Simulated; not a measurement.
# LaC2, one cell by several methods

```
La C
1.0
    -1.97520    1.97520    3.28496
     1.97520   -1.97520    3.28496
     1.97520    1.97520   -3.28496
La C
1 2
Direct
  0.00000 0.00000 0.00000
  0.40186 0.40186 0.00000
  0.59814 0.59814 0.00000
```

Atoms are numbered in the order listed.

The cell is the one relaxed in the Materials Project (mp-2367), not relaxed further here; entries there can be hypothetical.

Spin–orbit coupling is left out, though it moves levels of the heavy atoms by tenths of an eV or more.

All numbers are computed: DFT, PBEsol, PAW with the program's default frozen-core files, scalar-relativistic; DFT, PBEsol, all-electron PAW with datasets made for the crystal, scalar-relativistic; DFT, PBEsol, all-electron LAPW, scalar-relativistic.

For PAW: a Γ-centred 12×12×12 k mesh, Fermi–Dirac smearing of 0.08 eV, cutoff 420 eV, no spin polarisation; the PAW files were made with PBE, and the program remakes their frozen cores for this functional. The crystal-made all-electron datasets (AE datasets) take a cutoff of 840 eV at this cell. LAPW targets a basis error of 1 meV/atom. The runs share mesh, smearing and spin set-up. Plane-wave (PAW) pressures include the program's estimate of the Pulay term.

Stress and pressure are positive in compression.

```
             quantity     PAW  AE datasets    LAPW
       pressure (GPa)   -2.76        -2.74   -2.74
      stress xx (GPa)   -3.33        -3.30   -3.30
      stress zz (GPa)   -1.61        -1.62   -1.62
force on C2, z (eV/Å)  -0.349       -0.339  -0.338
```

PAW's pressure differs from the LAPW value by -0.02 GPa.

Cost: 3 timed runs behind this (inputs of 3 atoms) took 45 s to 4 min of wall time each, on one thread (processor not recorded). The program was a development build.
